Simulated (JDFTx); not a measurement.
# TaC (Fm-3m) in JDFTx: notebook

The runs below take TaC through equation of state, with LDA.

All numbers are computed with JDFTx 1.7.0 (patched build); they aren't measurements. Logs are shortened: lines on timing, memory, paths and dates and some standing lists are left out, and cuts for length are marked. The log counts tension as positive stress, the text compression.

### 1 The structure

It takes space group Fm-3m (No. 225, cubic). Conventional cell: a = 4.446 Å, b = 4.446 Å, c = 4.446 Å, α = 90.00°, β = 90.00°, γ = 90.00°. Around Ta (site symmetry m-3m) lie 6 C at 2.22 Å. C (site symmetry m-3m) is surrounded by 6 Ta at 2.22 Å.

### 2 Equation of state, LDA, 10.33 Å³/atom (volume scaled by 0.94)

TaC.in

```
include TaC.lattice
coords-type Lattice
include TaC.ionpos

ion-species pseudo/Ta.upf
ion-species pseudo/C.upf
elec-cutoff 41 328
elec-ex-corr lda-PW
kpoint-folding 10 10 10
elec-smearing Fermi 0.0018374661
elec-n-bands 14
electronic-SCF nIterations 100 energyDiffThreshold 1e-09
electronic-minimize nIterations 30 energyDiffThreshold 1e-7
forces-output-coords Cartesian

dump-name run.$VAR
dump End Ecomponents EigStats BandEigs Kpoints Forces Stress
```

TaC.lattice

```
lattice \
    0.0000000000     4.1151052518     4.1151052518 \
    4.1151052518     0.0000000000     4.1151052518 \
    4.1151052518     4.1151052518     0.0000000000
```

TaC.ionpos

```
ion Ta     0.0000000000     0.0000000000     0.0000000000 1
ion C      0.5000000000     0.5000000000     0.5000000000 1
```

Potentials or basis: PseudoDojo-SR-LDA-0.4.1-standard.

The run is started by

```console
> jdftx -c 1 -i TaC.in -o TaC.out
```

Log:

```text
*************** JDFTx 1.7.0 (patched build) ***************

Input parsed successfully to the following command list (including defaults):
[... the input with its defaults ...]

---------- Setting up symmetries ----------

Found 48 point-group symmetries of the bravais lattice
Found 48 space-group symmetries with basis
Applied RMS atom displacement 0 bohrs to make symmetries exact.

---------- Initializing the Grid ----------
R =
[            0      4.11511      4.11511  ]
[      4.11511            0      4.11511  ]
[      4.11511      4.11511            0  ]
unit cell volume = 139.371
G =
[  -0.763429   0.763429   0.763429  ]
[   0.763429  -0.763429   0.763429  ]
[   0.763429   0.763429  -0.763429  ]
Minimum fftbox size, Smin = [  48  48  48  ]
Chosen fftbox size, S = [  48  48  48  ]

---------- Initializing tighter grid for wavefunction operations ----------
R =
[            0      4.11511      4.11511  ]
[      4.11511            0      4.11511  ]
[      4.11511      4.11511            0  ]
unit cell volume = 139.371
G =
[  -0.763429   0.763429   0.763429  ]
[   0.763429  -0.763429   0.763429  ]
[   0.763429   0.763429  -0.763429  ]
Minimum fftbox size, Smin = [  36  36  36  ]
Chosen fftbox size, S = [  36  36  36  ]

---------- Exchange Correlation functional ----------
Initalized Slater LDA exchange.
Initalized Perdew-Wang LDA correlation.

---------- Setting up pseudopotentials ----------
Width of ionic core gaussian charges (only for fluid interactions / plotting) set to 0

Reading pseudopotential file 'pseudo/Ta.upf':
  'Ta' pseudopotential, 'SLA  PW   NOGX NOGC' functional
  Generated using ONCVPSP code by D. R. Hamann
  13 valence electrons, 4 orbitals, 8 projectors, 1001 radial grid points, with lMax = 3
    5S    l: 0   occupation:  2.0   eigenvalue: -2.689826
    5P    l: 1   occupation:  6.0   eigenvalue: -1.453891
    5D    l: 2   occupation:  3.0   eigenvalue: -0.139008
    6S    l: 0   occupation:  2.0   eigenvalue: -0.206266
  Core radius for overlap checks: 2.22 bohrs.

Reading pseudopotential file 'pseudo/C.upf':
  'C' pseudopotential, 'SLA  PW   NOGX NOGC' functional
  Generated using ONCVPSP code by D. R. Hamann
  4 valence electrons, 2 orbitals, 4 projectors, 1001 radial grid points, with lMax = 1
    2S    l: 0   occupation:  2.0   eigenvalue: -0.501235
    2P    l: 1   occupation:  2.0   eigenvalue: -0.199029
  Core radius for overlap checks: 1.21 bohrs.

Initialized 2 species with 2 total atoms.

Folded 1 k-points by 10x10x10 to 1000 k-points.

---------- Setting up k-points, bands, fillings ----------
Reduced to 47 k-points under symmetry.
Computing the number of bands and number of electrons
Calculating initial fillings.
nElectrons:  17.000000   nBands: 14   nStates: 47

----- Setting up reduced wavefunction bases (one per k-point) -----
average nbasis = 1747.415 , ideal nbasis = 1747.602

---------- Setting up ewald sum ----------
Optimum gaussian width for ewald sums = 1.869010 bohr.
Real space sum over 1331 unit cells with max indices [  5  5  5  ]
Reciprocal space sum over 2197 terms with max indices [  6  6  6  ]

---------- Allocating electronic variables ----------
Initializing wave functions:  linear combination of atomic orbitals
Ta pseudo-atom occupations:   s ( 2 2 )  p ( 6 )  d ( 3 )
C pseudo-atom occupations:   s ( 2 )  p ( 2 )
	FillingsUpdate:  mu: +0.780577281  nElectrons: 17.000000
LCAOMinimize: Iter:   0  F: -64.8705468005025097  |grad|_K:  9.188e-03  alpha:  1.000e+00
	FillingsUpdate:  mu: +0.789726500  nElectrons: 17.000000
LCAOMinimize: Iter:   1  F: -65.0341528605088399  |grad|_K:  6.564e-04  alpha:  3.110e-01  linmin: -5.060e-01  cgtest:  9.371e-01
LCAOMinimize: Encountered beta<0, resetting CG.
[... 7 lines of inner loops ...]
	FillingsUpdate:  mu: +0.787702948  nElectrons: 17.000000
LCAOMinimize: Iter:   5  F: -65.0349193430945149  |grad|_K:  2.972e-08  alpha:  9.317e-01  linmin: -1.739e-02  cgtest:  9.370e-02
LCAOMinimize: Encountered beta<0, resetting CG.
LCAOMinimize: Converged (|Delta F|<1.000000e-06 for 2 iters).

-------- Electronic minimization -----------
Will mix electronic density at each iteration.
	FillingsUpdate:  mu: +0.787702948  nElectrons: 17.000000
	FillingsUpdate:  mu: +0.773960095  nElectrons: 17.000000
SCF: Cycle:  0   F: -65.081514393429657   dF: -4.660e-02   |Residual|: 5.516e-02   |deigs|: 2.942e-02
	FillingsUpdate:  mu: +0.771815458  nElectrons: 17.000000
SCF: Cycle:  1   F: -65.082776827237510   dF: -1.262e-03   |Residual|: 2.407e-02   |deigs|: 7.162e-03
	FillingsUpdate:  mu: +0.769261808  nElectrons: 17.000000
SCF: Cycle:  2   F: -65.082972958909551   dF: -1.961e-04   |Residual|: 5.701e-03   |deigs|: 4.727e-03
	FillingsUpdate:  mu: +0.768813893  nElectrons: 17.000000
SCF: Cycle:  3   F: -65.082978031165680   dF: -5.072e-06   |Residual|: 1.538e-03   |deigs|: 7.526e-04
	FillingsUpdate:  mu: +0.768903280  nElectrons: 17.000000
SCF: Cycle:  4   F: -65.082978911765721   dF: -8.806e-07   |Residual|: 2.599e-04   |deigs|: 2.609e-04
	FillingsUpdate:  mu: +0.768885443  nElectrons: 17.000000
SCF: Cycle:  5   F: -65.082979000293349   dF: -8.853e-08   |Residual|: 1.037e-04   |deigs|: 4.253e-05
	FillingsUpdate:  mu: +0.768881411  nElectrons: 17.000000
SCF: Cycle:  6   F: -65.082979006366344   dF: -6.073e-09   |Residual|: 9.930e-05   |deigs|: 2.151e-05
	FillingsUpdate:  mu: +0.768883583  nElectrons: 17.000000
SCF: Cycle:  7   F: -65.082979014334924   dF: -7.969e-09   |Residual|: 1.727e-05   |deigs|: 2.631e-05
	FillingsUpdate:  mu: +0.768883383  nElectrons: 17.000000
SCF: Cycle:  8   F: -65.082979014552350   dF: -2.174e-10   |Residual|: 2.411e-05   |deigs|: 1.626e-05
	FillingsUpdate:  mu: +0.768883673  nElectrons: 17.000000
SCF: Cycle:  9   F: -65.082979014774594   dF: -2.222e-10   |Residual|: 1.153e-05   |deigs|: 7.707e-06
SCF: Converged (|Delta E|<1.000000e-09 for 2 iters).

Setting wave functions to eigenvectors of Hamiltonian

# Stress tensor in Cartesian coordinates [Eh/a0^3]:
[ -0.000453902            0            0  ]
[            0 -0.000453902            0  ]
[            0            0 -0.000453902  ]

# Ionic positions in lattice coordinates:
ion Ta   0.000000000000000   0.000000000000000   0.000000000000000 1
ion C   0.500000000000000   0.500000000000000   0.500000000000000 1

# Forces in Cartesian coordinates:
force Ta  -0.000000000000000  -0.000000000000000   0.000000000000000 1
force C  -0.000000000000000   0.000000000000000   0.000000000000000 1

# Energy components:
   Eewald =      -58.4147697871518048
       EH =        6.8477719478900738
     Eloc =      -28.4645895894567040
      Enl =        4.2187972420462314
      Exc =      -16.9525047272885487
 Exc_core =        6.1655458664839200
       KE =       21.5168446132652136
-------------------------------------
     Etot =      -65.0829044342116276
       TS =        0.0000745805629621
-------------------------------------
        F =      -65.0829790147745939

IonicMinimize: Iter:   0  F: -65.082979014774594  |grad|_K:  1.674e-41
IonicMinimize: Converged (|grad|_K<1.000000e-04).

#--- Lowdin population analysis ---
# oxidation-state Ta +0.753
# oxidation-state C -0.708

Dumping 'run.eigStats' ...
	eMin: -1.747394 at state 0 ( [ +0.000000 +0.000000 +0.000000 ] spin 0 )
	HOMO: +0.767416 at state 2 ( [ +0.000000 +0.000000 +0.200000 ] spin 0 )
	mu  : +0.768884
	LUMO: +0.776315 at state 25 ( [ +0.000000 +0.300000 -0.400000 ] spin 0 )
	eMax: +1.251789 at state 45 ( [ +0.200000 +0.400000 -0.300000 ] spin 0 )
	HOMO-LUMO gap: +0.008899
	Optical gap  : +0.033557 at state 2 ( [ +0.000000 +0.000000 +0.200000 ] spin 0 )
Done!
[note: the HOMO, LUMO and gaps printed at the end count levels as full or empty at half filling, so they show a gap where a level is partly filled]
```

Wall time 40 s (1 thread of Arm Neoverse V2, shared host); peak memory 0.11 GiB.

What came out:

| Property | Result |
| --- | --- |
| Free energy | -1770.9981 eV |
| Pressure | 13.4 GPa |
| Band gap on the k mesh | none (metal or under the smearing width) |
| Loewdin charges | Ta +0.75; C -0.71 e |

### 3 Equation of state, LDA, 10.55 Å³/atom (volume scaled by 0.96)

TaC.in is that of step 2.

TaC.lattice

```
lattice \
    0.0000000000     4.1440858210     4.1440858210 \
    4.1440858210     0.0000000000     4.1440858210 \
    4.1440858210     4.1440858210     0.0000000000
```

TaC.ionpos is that of step 2.

Potentials or basis: PseudoDojo-SR-LDA-0.4.1-standard.

The run is started by

```console
> jdftx -c 1 -i TaC.in -o TaC.out
```

Run time: 40 s. Hardware: 1 thread of Arm Neoverse V2, shared host; peak memory 0.11 GiB.

Results (log left out):

```
Free energy            : -1771.0232 eV
Pressure               : 5.0 GPa
Band gap on the k mesh : none (metal or under the smearing width)
Loewdin charges        : Ta +0.76; C -0.72 e
```

### 4 Equation of state, LDA, 10.77 Å³/atom (volume scaled by 0.98)

TaC.in is that of step 3.

TaC.lattice

```
lattice \
    0.0000000000     4.1726666264     4.1726666264 \
    4.1726666264     0.0000000000     4.1726666264 \
    4.1726666264     4.1726666264     0.0000000000
```

TaC.ionpos is that of step 3.

The run is started by

```console
> jdftx -c 1 -i TaC.in -o TaC.out
```

It took 42 s on 1 thread of Arm Neoverse V2, shared host; peak memory 0.11 GiB.

The run converged. Its results:

```
Free energy            : -1771.0266 eV
Pressure               : -2.5 GPa
Band gap on the k mesh : none (metal or under the smearing width)
Loewdin charges        : Ta +0.78; C -0.73 e
```

### 5 Equation of state, LDA, 10.99 Å³/atom

TaC.in is that of step 4.

TaC.lattice

```
lattice \
    0.0000000000     4.2008611750     4.2008611750 \
    4.2008611750     0.0000000000     4.2008611750 \
    4.2008611750     4.2008611750     0.0000000000
```

TaC.ionpos is that of step 4.

The run is started by

```console
> jdftx -c 1 -i TaC.in -o TaC.out
```

Run time: 42 s. Hardware: 1 thread of Arm Neoverse V2, shared host; peak memory 0.12 GiB.

It converged, with:

* Free energy: -1771.0104 eV
* Pressure: -9.3 GPa
* Band gap on the k mesh: none (metal or under the smearing width)
* Loewdin charges: Ta +0.79; C -0.74 e

### 6 Equation of state, LDA, 11.21 Å³/atom (volume scaled by 1.02)

TaC.in is that of step 5.

TaC.lattice

```
lattice \
    0.0000000000     4.2286822586     4.2286822586 \
    4.2286822586     0.0000000000     4.2286822586 \
    4.2286822586     4.2286822586     0.0000000000
```

TaC.ionpos is that of step 5.

Potentials or basis: PseudoDojo-SR-LDA-0.4.1-standard.

The run is started by

```console
> jdftx -c 1 -i TaC.in -o TaC.out
```

It took 42 s on 1 thread of Arm Neoverse V2, shared host; peak memory 0.12 GiB.

It converged, with:

```
Free energy            : -1770.9765 eV
Pressure               : -15.4 GPa
Band gap on the k mesh : none (metal or under the smearing width)
Loewdin charges        : Ta +0.80; C -0.75 e
```

### 7 Equation of state, LDA, 11.42 Å³/atom (volume scaled by 1.04)

TaC.in is that of step 6.

TaC.lattice

```
lattice \
    0.0000000000     4.2561420037     4.2561420037 \
    4.2561420037     0.0000000000     4.2561420037 \
    4.2561420037     4.2561420037     0.0000000000
```

TaC.ionpos is that of step 6.

The run is started by

```console
> jdftx -c 1 -i TaC.in -o TaC.out
```

It took 43 s on 1 thread of Arm Neoverse V2, shared host; peak memory 0.12 GiB.

Results (log left out):

* Free energy: -1770.9268 eV
* Pressure: -20.9 GPa
* Band gap on the k mesh: none (metal or under the smearing width)
* Loewdin charges: Ta +0.81; C -0.76 e

### 8 Equation of state, LDA, 11.64 Å³/atom (volume scaled by 1.06)

TaC.in is that of step 7.

TaC.lattice

```
lattice \
    0.0000000000     4.2832519192     4.2832519192 \
    4.2832519192     0.0000000000     4.2832519192 \
    4.2832519192     4.2832519192     0.0000000000
```

TaC.ionpos is that of step 7.

The run is started by

```console
> jdftx -c 1 -i TaC.in -o TaC.out
```

Wall time 43 s (1 thread of Arm Neoverse V2, shared host); peak memory 0.12 GiB.

Results (log left out):

| Property | Result |
| --- | --- |
| Free energy | -1770.8629 eV |
| Pressure | -25.8 GPa |
| Band gap on the k mesh | none (metal or under the smearing width) |
| Loewdin charges | Ta +0.81; C -0.76 e |

### 9 Equation of state, LDA

Potentials or basis: PseudoDojo-SR-LDA-0.4.1-standard.

No new run: the results of the series are fitted here.

What came out:

```yaml
Equilibrium_volume: 10.69 Å³/atom
Bulk_modulus: 360 GPa
Pressure_derivative_of_the_bulk_modulus: 4.2
```

Energy against volume, from the lowest point:
| volume (Å³/atom) | energy (meV/atom) |
| --- | --- |
| 10.326 | 14.25 |
| 10.546 | 1.68 |
| 10.766 | 0.00 |
| 10.985 | 8.11 |
| 11.205 | 25.04 |
| 11.425 | 49.87 |
| 11.645 | 81.83 |
